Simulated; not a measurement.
**MgTe under changes of volume**

One of the cells (26.262 Å³/atom); the others are scaled copies at fixed shape and fractional positions:

```
Te Mg
1.0
     0.00000    2.97240    2.97240
     2.97240    0.00000    2.97240
     2.97240    2.97240    0.00000
Te Mg
1 1
Cartesian
  2.9724 2.9724 2.9724
  0.0000 0.0000 0.0000
```

The cell comes from a database or a generator and needn't be the stable form of this composition.

```yaml
Program: an electronic-structure code
Functional: LDA
Potentials_or_basis: built-in PAW
Cutoff: "420 eV (not typed: the program's choice for these potentials)"
k_mesh: 8 × 8 × 8
Occupations: fermi-dirac, width 0.05 eV
Spin: no spin polarisation
```

```csv
volume (Å³/atom),energy over the lowest point (meV/atom),pressure (GPa),gap on the mesh (eV)
24.686,0.18,0.6,0.40
25.211,0.00,-0.5,0.38
25.736,3.29,-1.5,0.37
26.262,?,?,?
26.787,18.93,-3.2,0.35
27.312,30.65,-3.9,0.34
27.837,44.62,-4.6,0.33
```

Question: What does the run at 26.262 Å³/atom give?

Answer: Energy over the lowest point 9.71 meV/atom; pressure -2.4 GPa; gap on the mesh 0.36 eV.

Worked out: A Birch-Murnaghan fit of order 3 (a polynomial in V^(-2/3)) to the other rows has its minimum at 24.97 Å³/atom with B0 = V·E''(V) = 53 GPa and B' = 4.2. It gives 9.72 meV/atom at 26.262 Å³/atom, against the run's 9.71, and -dE/dV = -2.4 GPa, against -2.4. A straight line through the other rows of the gap, of slope -0.554 eV per unit of ln V, gives 0.36 eV, against the run's 0.36.

Energies are extrapolated to zero smearing.

Caveats: spin-orbit coupling is left out, which moves the levels of the heavy elements; the PAW data sets come from PBE, with cores solved anew for the run's functional, which leaves a small shift of forces and pressure.

A mesh can miss the band edges.

Cost: 7 timed runs behind this (LDA single point; inputs of 2 atoms) took 1.1 to 1.5 s of wall time each (median 1.3 s), on 2 threads of Intel Xeon Platinum 8375C (Ice Lake). Launch command: `dft run input.yaml --threads 2 --pin off --max-ram 5632MiB --backend cpu --events-out ev --progress --plain --runs-dir out`. The hosts were shared with other jobs. The program was a development build.
